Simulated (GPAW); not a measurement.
W:

```
W
1.0
    -1.58234    1.58234    1.58234
     1.58234   -1.58234    1.58234
     1.58234    1.58234   -1.58234
W
1
Direct
  0.00000 0.00000 0.00000
```

- Program: GPAW 26.7.0
- Task: relaxation of cell and atoms
- Functional: PBEsol
- Dispersion: D3
- Potentials or basis: PAW data sets generated in the run's folder for this functional
- Cutoff: 600 eV
- Basis: pw
- k mesh: 12 × 12 × 12
- Occupations: fermi-dirac, width 0.05 eV
- Spin: no spin polarisation

At the start: pressure -9.9 GPa; volume 15.85 Å³/atom.

Problem. Where does the relaxation end?

Solution. Over 3 steps the energy falls by 15.4 meV/atom and the volume is 15.36 Å³/atom (-3.1 %); space group Im-3m (No. 229, to 0.05 Å).

Step by step:
```
step  energy change (eV)  largest force (eV/Å)  pressure (GPa)  volume (Å³)
   1              0.0000                0.0000           -9.90        15.85
   2             -0.0136                0.0000            3.52        15.20
   3             -0.0154                0.0000           -0.10        15.36
```

Final structure:
```xyz
1
Lattice="-1.5659 1.5659 1.5659 1.5659 -1.5659 1.5659 1.5659 1.5659 -1.5659" Properties=species:S:1:pos:R:3 pbc="T T T"
W     0.0000    0.0000    0.0000
```

Caveat: the real-space grid changes only in steps as the cell moves; pairwise dispersion overbinds metals, which lowers pressure and volume.

Timing: a run of the PBEsol+D3 cell relaxation behind this needed 24 s (wall time) on one thread of Arm Neoverse V2. The host was shared with other jobs.
